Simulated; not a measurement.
The system is YbI2.

```xyz
3
Lattice="4.4957 0.0000 0.0000 -2.2478 3.8934 0.0000 0.0000 0.0000 7.6970" Properties=species:S:1:pos:R:3 pbc="T T T"
Yb    0.0000    0.0000    0.0000
I     2.2478    1.2978    1.7771
I     0.0000    2.5956    5.9199
```

The cell comes from a database or a generator and needn't be the stable form of this composition.

Base run:

```yaml
Program: an electronic-structure code
Functional: PBEsol
Potentials_or_basis: built-in PAW
Cutoff: "420 eV (not typed: the program's choice for these potentials)"
k_mesh: 6 × 6 × 3
Occupations: fermi-dirac, width 0.05 eV
Spin: collinear spin, ferromagnetic start
Starting_moments: "[2.0, 0.0, 0.0] μB"
Fixed_moment: 2 μB
```

Its results: pressure -3.3 GPa; site moments Yb +1.06; I +0.13 μB; largest force 0.448 eV/Å.

After a change of settings the same cell gave: pressure -2.6 GPa; site moments Yb +0.76; I +0.03 μB; largest force 0.375 eV/Å. Which change was it?
A. fixed moment from 2 μB to 0.2 μB; moments at the start from [2.0, 0.0, 0.0] to [0.2, 0.0, 0.0]
B. fixed moment from 2 μB to 0.5 μB; moments at the start from [2.0, 0.0, 0.0] to [0.5, 0.0, 0.0]
C. fixed moment from 2 μB to 1.2 μB; moments at the start from [2.0, 0.0, 0.0] to [1.2, 0.0, 0.0]

C.

Caveats: this functional lacks dispersion, which binds the layers, so the pressure and a relaxed spacing across them are unreliable; the total moment is fixed, so each spin has its own Fermi level; the PAW data sets come from PBE, with cores solved anew for the run's functional, which leaves a small shift of forces and pressure; the thresholds are loose for stress.

Time and hardware: 7 timed runs behind this (PBEsol single point; inputs of 3 atoms) needed 5.2 to 11 s of wall time each (median 7.4 s), on 2 threads of AMD EPYC 7R43 (Zen 3). Launch command: `dft run input.yaml --threads 2 --pin off --max-ram 5632MiB --backend cpu --events-out ev --progress --plain --runs-dir out`. The hosts were shared, so the times are rough. The program was a development build.
